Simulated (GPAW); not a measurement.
# GaP (P6_3mc) in GPAW: a series of runs

One crystal, GaP, is run at these levels: PBE, LDA, OLYP+D3(BJ), r2SCAN+D3(BJ); tasks: single point, relaxation of cell and atoms.

Everything below comes from runs of GPAW 26.7.0. Logs are shortened: lines on timing, memory, paths and dates and some standing lists are left out, and cuts for length are marked. The log counts tension as positive stress, the text compression.

### Step 1. Starting point

Symmetry: P6_3mc, No. 186, hexagonal system. Conventional cell: a = 3.842 Å, b = 3.842 Å, c = 6.333 Å, α = 90.00°, β = 90.00°, γ = 120.00°. Ga (site symmetry 3m) has 4 P at 2.36 to 2.37 Å as nearest neighbours. P (site symmetry 3m) has 4 Ga at 2.36 to 2.37 Å as nearest neighbours.

Measurements of this composition are mostly on another form, of space group No. 216.

### Step 2. Single point, PBE

run.py

```python
from ase import Atoms
from ase.dft.bandgap import bandgap
from ase.io import write
from ase.units import GPa
from gpaw import GPAW, PW

atoms = Atoms(['Ga', 'Ga', 'P', 'P'],
              cell=[[3.8417188846, 0.0, 0.0],
                    [-1.9208594423, 3.3270261483, 0.0],
                    [0.0, 0.0, 6.33293273]],
              scaled_positions=[[0.3333333333, 0.6666666667, 0.00005449],
                                [0.6666666667, 0.3333333333, 0.50005449],
                                [0.3333333333, 0.6666666667, 0.37394551],
                                [0.6666666667, 0.3333333333, 0.87394551]],
              pbc=True)

calc = GPAW(mode=PW(400),
            xc='PBE',
            kpts={'size': (7, 7, 4), 'gamma': True},
            occupations={'name': 'fermi-dirac', 'width': 0.05},
            nbands=18,
            maxiter=120,
            txt='gpaw.txt')
atoms.calc = calc
energy = atoms.get_potential_energy()
forces = atoms.get_forces()
stress = atoms.get_stress()
calc.write('gs.gpw')
write('result.traj', atoms)
print(f'Energy: {energy:.6f} eV')
print('Forces (eV/A):')
print(forces.round(4))
print('Stress (GPa):', (stress / GPa).round(3))
print('Fermi level:', round(calc.get_fermi_level(), 4), 'eV')
print(f'Gap: {bandgap(calc)[0]:.4f} eV, direct: {bandgap(calc, direct=True)[0]:.4f} eV')
```

Potentials or basis: GPAW PAW data sets (gpaw-data 1.2.1), pw.

Launch:

```sh
OMP_NUM_THREADS=1 python run.py
```

gpaw.txt:

```text
__  _  _
 | _ |_)|_||  |
 |__||  | ||/\| - 26.7.0

Input parameters:
  mode=PW(ecut=400.0),
  kpts=MonkhorstPack(size=(7, 7, 4), gamma=True),
  maxiter=120,
  nbands=18,
  occupations=Occupations(name='fermi-dirac', width=0.05),
  xc=XC(name='PBE')

Diagonalizing LCAO Hamiltonian
Converting LCAO to pw mode

            P

            Ga
        P

        Ga

Atoms  # Å, Bohr magnetons
|   | symbol |         x |        y |        z |    initial magnetic moments |
|---|--------|-----------|----------|----------|-----------------------------|
| 0 |     Ga | -0.000000 | 2.218017 | 0.000345 | ( 0.0000,  0.0000,  0.0000) |
| 1 |     Ga |  1.920859 | 1.109009 | 3.166811 | ( 0.0000,  0.0000,  0.0000) |
| 2 |      P | -0.000000 | 2.218017 | 2.368172 | ( 0.0000,  0.0000,  0.0000) |
| 3 |      P |  1.920859 | 1.109009 | 5.534638 | ( 0.0000,  0.0000,  0.0000) |

Unit cell  # Å
| periodic |         x |        y |        z |  lengths |     angles |
|----------|-----------|----------|----------|----------|------------|
|      yes |  3.841719 | 0.000000 | 0.000000 | 3.841719 |  90.000000 |
|      yes | -1.920859 | 3.327026 | 0.000000 | 3.841719 |  90.000000 |
|      yes |  0.000000 | 0.000000 | 6.332933 | 6.332933 | 120.000000 |

Number of symmetries: 6
Symmetry operations  # r_c * U_cc + t_c -> r_c
|   | kind |            matrix            |
|---|------|------------------------------|
| 0 |  σ   |  1, 1, 0,  0,-1, 0,  0, 0, 1 |
| 1 |  E   |  1, 0, 0,  0, 1, 0,  0, 0, 1 |
| 2 |  C3  |  0, 1, 0, -1,-1, 0,  0, 0, 1 |
| 3 |  σ   |  0,-1, 0, -1, 0, 0,  0, 0, 1 |
| 4 |  σ   | -1, 0, 0,  1, 1, 0,  0, 0, 1 |
| 5 |  C3  | -1,-1, 0,  1, 0, 0,  0, 0, 1 |

BZ-sampling:
  Number of BZ points: 196
  Number of IBZ points: 28

  Monkhorst-Pack size: [7, 7, 4]
  Monkhorst-Pack shift: [0.0, 0.0, 0.125]

K-points  # in reciprocal-cell coordinates
|     |                                coordinates |     weight |
|-----|--------------------------------------------|------------|
|   0 | (  0.00000000,   0.00000000,   0.00000000) | 0.00510204 |
|   1 | (  0.00000000,   0.00000000,   0.25000000) | 0.01020408 |
|   2 | (  0.00000000,   0.00000000,   0.50000000) | 0.00510204 |
|   3 | (  0.14285714,   0.00000000,  -0.25000000) | 0.03061224 |
|   4 | (  0.14285714,   0.00000000,   0.00000000) | 0.03061224 |
|   5 | (  0.14285714,   0.00000000,   0.25000000) | 0.03061224 |
|   6 | (  0.14285714,   0.00000000,   0.50000000) | 0.03061224 |
|   7 | (  0.28571429,  -0.14285714,   0.00000000) | 0.03061224 |
|   8 | (  0.28571429,  -0.14285714,   0.25000000) | 0.06122449 |
|   9 | (  0.28571429,  -0.14285714,   0.50000000) | 0.03061224 |
| ... |                                            |            |
|  27 | (  0.42857143,   0.42857143,   0.50000000) | 0.03061224 |

Plane wave coefficients: 1496
Cutoff: 400.0 eV

Spin-components: 1 (collinear spins)
Bands:           18
Projectors:      20
Spin-degeneracy: 2
Datatype:        complex128

Parallelization:
  kpt:    1
  domain: 1
  band:   1

Density:
  Valence electrons: 16.0
  Components: 1
  Grid points: [18 18 30]
  Charge: 0.0  # |e|

Potential:
  Grid points: [18 18 30]

species:
  Ga:
    name:    Gallium
    Z:       31.0
    valence: 3
    core:    28
    charge:  0.0  # [|e|]
    compensation charges:
      type: gauss
      rc: 0.37  # [Å]
      lmax: 2
    cutoffs:
      filter: 2.06  # [Å]
      core: 4.17  # [Å]
    projectors
    | kind |    occ | energy [eV] | rcut [Å] |
    |------|--------|-------------|----------|
    |   4s |  2.000 |      -8.945 |    1.164 |
    |   4p |  1.000 |      -2.580 |    1.164 |
    |    s |        |      18.266 |    1.164 |
    |    p |        |      24.631 |    1.164 |
    |    d |        |       0.000 |    1.164 |

    Using partial waves for Ga as LCAO basis

  P:
    name:    Phosphorus
    Z:       15.0
    valence: 5
    core:    10
    charge:  0.0  # [|e|]
    compensation charges:
      type: gauss
      rc: 0.30  # [Å]
      lmax: 2
    cutoffs:
      filter: 1.69  # [Å]
      core: 1.81  # [Å]
    projectors
    | kind |    occ | energy [eV] | rcut [Å] |
    |------|--------|-------------|----------|
    |   3s |  2.000 |     -13.968 |    0.953 |
    |   3p |  3.000 |      -5.506 |    0.953 |
    |    s |        |      13.244 |    0.953 |
    |    p |        |      21.705 |    0.953 |
    |    d |        |       0.000 |    0.953 |

    Using partial waves for P as LCAO basis

Reference energy: -124375.170375  # eV

eigensolver:
  PPCG
  Converge bands: occupied
  niter=2

density mixing:
  MSR1-Mixer
  Pratt-step length: 0.05
  Maximum mixing coefficient: 0.75
  Old densities: 10
  SVD Regularization: 0.005
  Good broyden scale: 1.0
  Trust region scale: 1.0
  Backstep threshold: 4.0
  History deletion threshold: 6.0
  Fourier metric: weight=20.0, sigma=0.015

occupation numbers:
  Fermi-Dirac:
    width: 0.0500  # eV

poisson solver:
  ecut: 3200.0  # eV

xc functional:
  name: PBE with 2 nearest neighbor stencil

convergence criteria:
- Maximum [total energy] change in last 3 cyles: 0.0005 eV / valence electron
- Maximum integral of absolute [dens]ity change: 0.0001 electrons / valence electron
- Maximum integral of absolute [eigenst]ate change: 4e-08 eV^2 / valence electron
maximum number of iterations: 120

SCF iterations
|iter     | |      energy | eigst |  dens |
|---------|-|-------------|-------|-------|
|iter:   1| |  -18.402066 | -0.28 |       |
|iter:   2| |  -18.334762 | -2.25 | -0.84 |
|iter:   3| |  -18.032505 | -1.80 | -0.87 |
|iter:   4| |  -18.034351 | -3.25 | -1.50 |
|iter:   5| |  -18.034984c| -4.28 | -2.04 |
|iter:   6| |  -18.035077c| -5.51 | -2.76 |
|iter:   7| |  -18.035077c| -6.48 | -3.57 |
|iter:   8| |  -18.035076c| -7.44c| -3.84 |
|iter:   9| |  -18.035076c| -7.73c| -4.49c|

Converged in 9 steps
Energy contributions relative to reference atoms: (reference = -124375.170375)

Energy contributions:
  Kinetic:          49.002100
  Coulomb:         -42.932117
  Zero:              0.023584
  External:          0.000000
  Xc:              -24.128643
  Entropy:          -0.000000
  Spinorbit:         0.000000
  ----------------------------
  Free energy:     -18.035076
  Extrapolated:    -18.035076

dipole moment: (-0.000025, -0.000047, -12.651711)  # |e|*Ang

Fermi level: 5.776
Eigenvalues  # (at kpt = [0.000, 0.000, 0.000])
| band index |      eig [eV] | occ [0-2] |
|------------|---------------|-----------|
|          0 |        -7.519 |     2.000 |
|          1 |        -5.609 |     2.000 |
|          2 |        -1.659 |     2.000 |
|          3 |         3.820 |     2.000 |
|          4 |         3.820 |     2.000 |
|          5 |         4.874 |     2.000 |
[... 8 lines left out ...]
|         14 |        10.612 |     0.000 |
|         15 |        12.965 |     0.000 |
|        ... |               |           |
|         17 |        13.514 |     0.000 |

Gap: 1.414 eV
Transition (v -> c):
  (s=0, k=0, n=7, [0.00, 0.00, 0.00]) -> (s=0, k=0, n=8, [0.00, 0.00, 0.00])
No difference between direct/indirect transitions

Forces  # eV/Ang
|        x |        y |        z |
|----------|----------|----------|
|  0.00000 | -0.00000 |  0.01276 |  # Ga   0
| -0.00000 |  0.00000 |  0.01275 |  # Ga   1
|  0.00000 |  0.00000 | -0.01286 |  # P    2
| -0.00000 |  0.00000 | -0.01273 |  # P    3

Stress tensor  # eV/Ang^3
|         x |         y |         z |
|-----------|-----------|-----------|
| -0.028654 | -0.000000 |  0.000000 |
|  0.000000 | -0.028654 |  0.000000 |
|  0.000000 |  0.000000 | -0.027812 |

# Writing to gs.gpw (mode='')
```

Wall time 39 s (1 thread of AMD EPYC, shared host); peak memory 0.15 GiB.

These settings aren't checked as converged: the numbers below hold their error.

What came out:

| Item | Value |
| --- | --- |
| Free energy | -18.0351 eV |
| Pressure | 4.5 GPa |
| Largest force | 0.013 eV/Å |
| Band gap on the k mesh | 1.41 eV, direct |

Caveat: the cutoff is short for stress and forces, so pressures can be off by a GPa or more; an odd mesh through Γ misses points on the zone boundary, where band edges often lie.

### Step 3. Single point, LDA

run.py

```python
from ase.dft.bandgap import bandgap
from ase.io import write
from ase.spacegroup import crystal
from ase.units import GPa
from gpaw import GPAW, PW

# Ga 2b
# P 2b
atoms = crystal(['Ga', 'P'],
                basis=[[0.3333333333, 0.6666666667, 0.00005449],
                       [0.3333333333, 0.6666666667, 0.37394551]],
                spacegroup=186, setting=1,  # P6_3mc
                cellpar=[3.84171888, 3.84171888, 6.33293273, 90.0, 90.0, 120.0],
                primitive_cell=True)

calc = GPAW(mode=PW(500),
            xc='LDA',
            kpts={'size': (7, 7, 4), 'gamma': True},
            occupations={'name': 'fermi-dirac', 'width': 0.05},
            nbands=18,
            maxiter=120,
            txt='gpaw.txt')
atoms.calc = calc
energy = atoms.get_potential_energy()
forces = atoms.get_forces()
stress = atoms.get_stress()
calc.write('gs.gpw')
write('result.traj', atoms)
print(f'Energy: {energy:.6f} eV')
print('Forces (eV/A):')
print(forces.round(4))
print('Stress (GPa):', (stress / GPa).round(3))
print('Fermi level:', round(calc.get_fermi_level(), 4), 'eV')
print(f'Gap: {bandgap(calc)[0]:.4f} eV, direct: {bandgap(calc, direct=True)[0]:.4f} eV')
```

Potentials or basis: the program's PAW data sets (release 1.2.1) made for this functional, pw.

Launch:

```sh
OMP_NUM_THREADS=1 python run.py
```

gpaw.txt:

```text
__  _  _
 | _ |_)|_||  |
 |__||  | ||/\| - 26.7.0

Input parameters:
  mode=PW(ecut=500.0),
  kpts=MonkhorstPack(size=(7, 7, 4), gamma=True),
  maxiter=120,
  nbands=18,
  occupations=Occupations(name='fermi-dirac', width=0.05),
  xc=XC(name='LDA')

Diagonalizing LCAO Hamiltonian
Converting LCAO to pw mode

            P

            Ga
        P

        Ga

Atoms  # Å, Bohr magnetons
|   | symbol |         x |        y |        z |    initial magnetic moments |
|---|--------|-----------|----------|----------|-----------------------------|
| 0 |     Ga | -0.000000 | 2.218017 | 0.000345 | ( 0.0000,  0.0000,  0.0000) |
| 1 |     Ga |  1.920859 | 1.109009 | 3.166811 | ( 0.0000,  0.0000,  0.0000) |
| 2 |      P | -0.000000 | 2.218017 | 2.368172 | ( 0.0000,  0.0000,  0.0000) |
| 3 |      P |  1.920859 | 1.109009 | 5.534638 | ( 0.0000,  0.0000,  0.0000) |

Unit cell  # Å
| periodic |         x |        y |        z |  lengths |     angles |
|----------|-----------|----------|----------|----------|------------|
|      yes |  3.841719 | 0.000000 | 0.000000 | 3.841719 |  90.000000 |
|      yes | -1.920859 | 3.327026 | 0.000000 | 3.841719 |  90.000000 |
|      yes |  0.000000 | 0.000000 | 6.332933 | 6.332933 | 120.000000 |

Number of symmetries: 6
Symmetry operations  # r_c * U_cc + t_c -> r_c
|   | kind |            matrix            |
|---|------|------------------------------|
| 0 |  σ   |  1, 1, 0,  0,-1, 0,  0, 0, 1 |
| 1 |  E   |  1, 0, 0,  0, 1, 0,  0, 0, 1 |
| 2 |  C3  |  0, 1, 0, -1,-1, 0,  0, 0, 1 |
| 3 |  σ   |  0,-1, 0, -1, 0, 0,  0, 0, 1 |
| 4 |  σ   | -1, 0, 0,  1, 1, 0,  0, 0, 1 |
| 5 |  C3  | -1,-1, 0,  1, 0, 0,  0, 0, 1 |

BZ-sampling:
  Number of BZ points: 196
  Number of IBZ points: 28

  Monkhorst-Pack size: [7, 7, 4]
  Monkhorst-Pack shift: [0.0, 0.0, 0.125]

K-points  # in reciprocal-cell coordinates
|     |                                coordinates |     weight |
|-----|--------------------------------------------|------------|
|   0 | (  0.00000000,   0.00000000,   0.00000000) | 0.00510204 |
|   1 | (  0.00000000,   0.00000000,   0.25000000) | 0.01020408 |
|   2 | (  0.00000000,   0.00000000,   0.50000000) | 0.00510204 |
|   3 | (  0.14285714,   0.00000000,  -0.25000000) | 0.03061224 |
|   4 | (  0.14285714,   0.00000000,   0.00000000) | 0.03061224 |
|   5 | (  0.14285714,   0.00000000,   0.25000000) | 0.03061224 |
|   6 | (  0.14285714,   0.00000000,   0.50000000) | 0.03061224 |
|   7 | (  0.28571429,  -0.14285714,   0.00000000) | 0.03061224 |
|   8 | (  0.28571429,  -0.14285714,   0.25000000) | 0.06122449 |
|   9 | (  0.28571429,  -0.14285714,   0.50000000) | 0.03061224 |
| ... |                                            |            |
|  27 | (  0.42857143,   0.42857143,   0.50000000) | 0.03061224 |

Plane wave coefficients: 2070
Cutoff: 500.0 eV

Spin-components: 1 (collinear spins)
Bands:           18
Projectors:      20
Spin-degeneracy: 2
Datatype:        complex128

Parallelization:
  kpt:    1
  domain: 1
  band:   1

Density:
  Valence electrons: 16.0
  Components: 1
  Grid points: [20 20 35]
  Charge: 0.0  # |e|

Potential:
  Grid points: [20 20 35]

species:
  Ga:
    name:    Gallium
    Z:       31.0
    valence: 3
    core:    28
    charge:  0.0  # [|e|]
    compensation charges:
      type: gauss
      rc: 0.37  # [Å]
      lmax: 2
    cutoffs:
      filter: 2.06  # [Å]
      core: 4.17  # [Å]
    projectors
    | kind |    occ | energy [eV] | rcut [Å] |
    |------|--------|-------------|----------|
    |   4s |  2.000 |      -9.167 |    1.164 |
    |   4p |  1.000 |      -2.734 |    1.164 |
    |    s |        |      18.045 |    1.164 |
    |    p |        |      24.478 |    1.164 |
    |    d |        |       0.000 |    1.164 |

    Using partial waves for Ga as LCAO basis

  P:
    name:    Phosphorus
    Z:       15.0
    valence: 5
    core:    10
    charge:  0.0  # [|e|]
    compensation charges:
      type: gauss
      rc: 0.30  # [Å]
      lmax: 2
    cutoffs:
      filter: 1.69  # [Å]
      core: 1.81  # [Å]
    projectors
    | kind |    occ | energy [eV] | rcut [Å] |
    |------|--------|-------------|----------|
    |   3s |  2.000 |     -14.015 |    0.953 |
    |   3p |  3.000 |      -5.596 |    0.953 |
    |    s |        |      13.197 |    0.953 |
    |    p |        |      21.615 |    0.953 |
    |    d |        |       0.000 |    0.953 |

    Using partial waves for P as LCAO basis

Reference energy: -124161.323821  # eV

eigensolver:
  PPCG
  Converge bands: occupied
  niter=2

density mixing:
  MSR1-Mixer
  Pratt-step length: 0.05
  Maximum mixing coefficient: 0.75
  Old densities: 10
  SVD Regularization: 0.005
  Good broyden scale: 1.0
  Trust region scale: 1.0
  Backstep threshold: 4.0
  History deletion threshold: 6.0
  Fourier metric: weight=20.0, sigma=0.015

occupation numbers:
  Fermi-Dirac:
    width: 0.0500  # eV

poisson solver:
  ecut: 4000.0  # eV

xc functional:
  name: None

convergence criteria:
- Maximum [total energy] change in last 3 cyles: 0.0005 eV / valence electron
- Maximum integral of absolute [dens]ity change: 0.0001 electrons / valence electron
- Maximum integral of absolute [eigenst]ate change: 4e-08 eV^2 / valence electron
maximum number of iterations: 120

SCF iterations
|iter     | |      energy | eigst |  dens |
|---------|-|-------------|-------|-------|
|iter:   1| |  -21.114746 | -0.27 |       |
|iter:   2| |  -21.045386 | -2.25 | -0.85 |
|iter:   3| |  -20.692466 | -1.87 | -0.88 |
|iter:   4| |  -20.686183 | -3.26 | -1.54 |
|iter:   5| |  -20.686112c| -4.42 | -2.12 |
|iter:   6| |  -20.686162c| -5.76 | -2.74 |
|iter:   7| |  -20.686161c| -6.72 | -3.65 |
|iter:   8| |  -20.686160c| -7.70c| -3.95 |
|iter:   9| |  -20.686160c| -8.32c| -4.58c|

Converged in 9 steps
Energy contributions relative to reference atoms: (reference = -124161.323821)

Energy contributions:
  Kinetic:          48.251183
  Coulomb:         -42.642509
  Zero:              0.026678
  External:          0.000000
  Xc:              -26.321513
  Entropy:          -0.000000
  Spinorbit:         0.000000
  ----------------------------
  Free energy:     -20.686160
  Extrapolated:    -20.686160

dipole moment: (-0.000033, -0.000044, -12.742272)  # |e|*Ang

Fermi level: 5.452
Eigenvalues  # (at kpt = [0.000, 0.000, 0.000])
| band index |      eig [eV] | occ [0-2] |
|------------|---------------|-----------|
|          0 |        -7.790 |     2.000 |
|          1 |        -5.857 |     2.000 |
|          2 |        -1.985 |     2.000 |
|          3 |         3.564 |     2.000 |
|          4 |         3.564 |     2.000 |
|          5 |         4.628 |     2.000 |
[... 8 lines left out ...]
|         14 |        10.294 |     0.000 |
|         15 |        12.693 |     0.000 |
|        ... |               |           |
|         17 |        12.948 |     0.000 |

Gap: 1.247 eV
Transition (v -> c):
  (s=0, k=0, n=7, [0.00, 0.00, 0.00]) -> (s=0, k=0, n=8, [0.00, 0.00, 0.00])
No difference between direct/indirect transitions

Forces  # eV/Ang
|        x |       y |        z |
|----------|---------|----------|
|  0.00000 | 0.00000 |  0.00118 |  # Ga   0
| -0.00000 | 0.00000 |  0.00116 |  # Ga   1
|  0.00000 | 0.00000 | -0.00126 |  # P    2
|  0.00000 | 0.00000 | -0.00112 |  # P    3

Stress tensor  # eV/Ang^3
|        x |         y |         z |
|----------|-----------|-----------|
| 0.004635 |  0.000000 |  0.000000 |
| 0.000000 |  0.004635 | -0.000000 |
| 0.000000 | -0.000000 |  0.005228 |

# Writing to gs.gpw (mode='')
```

It took 16 s on 1 thread of Arm Neoverse V1, shared host; peak memory 0.17 GiB.

What came out:

- Free energy: -20.6862 eV
- Pressure: -0.8 GPa
- Band gap on the k mesh: 1.25 eV, direct

Caveat: the cutoff is short for stress and forces, so pressures can be off by a GPa or more; an odd mesh through Γ misses points on the zone boundary, where band edges often lie.

[end of part 1 of 2]
